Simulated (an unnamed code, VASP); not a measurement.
HgTe: VASP beside the unnamed code

```
CELL_PARAMETERS angstrom
4.50627 0.00000 0.00000
-2.25313 3.90254 0.00000
0.00000 0.00000 7.34005
ATOMIC_POSITIONS crystal
Hg 0.33333 0.66667 0.00000
Hg 0.66667 0.33333 0.50000
Te 0.33333 0.66667 0.37000
Te 0.66667 0.33333 0.87000
```

Alike in both runs: task single point; functional PBE; k mesh 6 × 6 × 4; occupations gaussian, width 0.1 eV; no spin polarisation.

```csv
,VASP,unnamed code
version,VASP 6.6.1,unnamed code
potentials or method,"VASP PAW PBE potentials, release 64 (Hg, Te)","scalar-relativistic, plane waves, PAW"
plane-wave cutoff (eV),520,420
valence electrons in the cell,36,72
```

|  | VASP | unnamed code | unnamed code less VASP |
| --- | --- | --- | --- |
| gap on the k mesh at the Fermi level (eV) | none | none | - |
| pressure (GPa) | 6.5 | 6.4 | -0.10 |
| largest component of the traceless stress (GPa) | 1.42 | 1.39 | -0.024 |
| rms of the force components (eV/Å) | 0.134 | 0.131 | -0.0024 |

Atom by atom the forces differ by 0.002 eV/Å (rms over components). A gap of «none» marks a metal or a gap that the smearing closes. The two sets of potentials don't hold the same shells in valence.

The runs have no spin-orbit coupling, so splittings on Hg, Te are missing.

Time and hardware:

- unnamed code: 15 s of wall time on 1 thread (processor not recorded), started by `dft run input.yaml --threads 1 --pin off --max-ram 1331MiB --backend cpu --events-out ev --progress --plain --runs-dir out`.

Each time is that of a single run on a shared host, so it is rough. A time includes anything else that the run computed. The unnamed code was a development build.
